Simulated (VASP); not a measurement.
Set up this calculation in VASP 6.6.1, as the native input.

```yaml
Task: relaxation of cell and atoms
Functional: SCAN
Potentials_or_basis: VASP PAW PBE potentials, release 64 (Ga_d, N)
Cutoff: 600 eV
k_mesh: 7 × 7 × 5
Occupations: gaussian, width 0.05 eV
Spin: no spin polarisation
Further_INCAR_settings: ALGO = Normal; EDIFF = 1e-06; IBRION = 2; EDIFFG = -0.02; NSW = 60; ISIF = 3
```

The structure of GaN lies in POSCAR:

```
GaN
1.0
    0.2887041900     -2.2910067700     -1.9851557000
    0.0010264000      2.3726594400     -2.0668083800
    4.0957797100     -0.2876777900     -0.2897305900
Ga N
2 2
Direct
    0.4987608700      0.4991234700      0.4985103300
    0.0015957400      0.9982451200      0.0014273900
    0.5006509100      0.4976124800      0.9973276700
    0.9989924700      0.0050189300      0.5027346100
```

The cell comes from a database or a generator and needn't be the stable form of this composition.

The cell isn't the ideal one: cell sheared at random, sigma 0.1, atoms nudged by 0.01 Å.

The input as run:

INCAR

```
ALGO     = Normal         # electronic algorithm
EDIFF    = 1E-6           # SCF threshold, eV
EDIFFG   = -0.02          # ionic threshold
ENCUT    = 600            # plane-wave cutoff, eV
IBRION   = 2              # ionic algorithm
ISIF     = 3              # what is computed and relaxed
ISMEAR   = 0              # smearing method
LASPH    = T              # aspherical terms in the spheres
LCHARG   = F              # write CHGCAR
LMIXTAU  = T            
LREAL    = F              # projectors in reciprocal space
LWAVE    = F              # write WAVECAR
METAGGA  = SCAN           # meta-GGA
NELM     = 60             # most SCF steps
NSW      = 60             # ionic steps
PREC     = Accurate       # precision mode
SIGMA    = 0.05           # smearing width, eV
```

KPOINTS

```
k-points
0
Gamma
  7 7 5
```

Potentials or basis: VASP PAW PBE potentials, release 64 (Ga_d, N).

Command:

```console
$ cat potpaw_PBE.64/Ga_d/POTCAR potpaw_PBE.64/N/POTCAR > POTCAR
$ mpirun -np 1 vasp_std > vasp.out
```

Results of the run:

```yaml
Relaxed_volume: 9.36 Å³/atom
Relaxed_cell: a = 2.980 Å, b = 2.982 Å, c = 4.211 Å, α = 90.00°, β = 90.05°, γ = 89.98°
Space_group_after_relaxing_to_0.05_Å: Fm-3m (No. 225)
Energy_gained_by_relaxing: 323.0 meV/atom
Ionic_steps: 13
Pressure_after_relaxing: 0.0 GPa
Largest_force_after_relaxing: 0.017 eV/Å
Band_gap_on_the_k_mesh: 1.11 eV
```

Caveat: the PAW data sets were made with another functional, which shifts forces and pressure a little; an odd mesh through Γ misses points on the zone boundary, where band edges often lie.

Run time: 23 min on 1 thread of Intel(R) Xeon(R) 6975P-C (Granite Rapids) (shared host), peak memory 0.26 GiB.
